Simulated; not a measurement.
## C: the effect of functional

The system is C.

```xyz
8
Lattice="2.5221 0.0000 0.0000 -1.2611 2.1842 0.0000 0.0000 0.0000 8.2371" Properties=species:S:1:pos:R:3 pbc="T T T"
C     1.2611    0.7281    6.9501
C     0.0000    1.4561    2.8315
C     1.2611    0.7281    5.4056
C     0.0000    1.4561    1.2870
C     0.0000    0.0000    7.4649
C     0.0000    0.0000    3.3463
C     0.0000    0.0000    4.8908
C     0.0000    0.0000    0.7722
```

This is a hexagonal form of diamond, not graphite.

Alike in all runs:

- Program: an electronic-structure code
- Task: band structure
- Potentials or basis: all-electron LAPW, scalar-relativistic
- Basis error allowed: 0.002 eV/atom
- k mesh: 12 × 12 × 4
- Occupations: fermi-dirac, width 0.05 eV
- Spin: no spin polarisation

```tsv
functional	cutoff	gap on the mesh (eV)	pressure (GPa)	largest force (eV/Å)
LDA	413 eV (chosen from the basis error)	?	?	?
PBEsol	411 eV (chosen from the basis error)	4.28	-4.3	0.33
r2SCAN	410 eV (chosen from the basis error)	4.64	-2.1	0.36
```

**Question.** What does the run with functional LDA give?

**Answer.** gap on the mesh 4.38 eV; pressure -12.4 GPa; largest force 0.33 eV/Å.

Wall-clock times with 8 atoms in the input: PBEsol band structure, 8.4 s; LDA band structure, 8.5 s; r2SCAN band structure, 9 s. They ran on 4 threads of Intel Xeon Platinum 8488C (Sapphire Rapids). The times give a sense of scale, and aren't a controlled comparison. The hosts were shared, and the program was a development build.
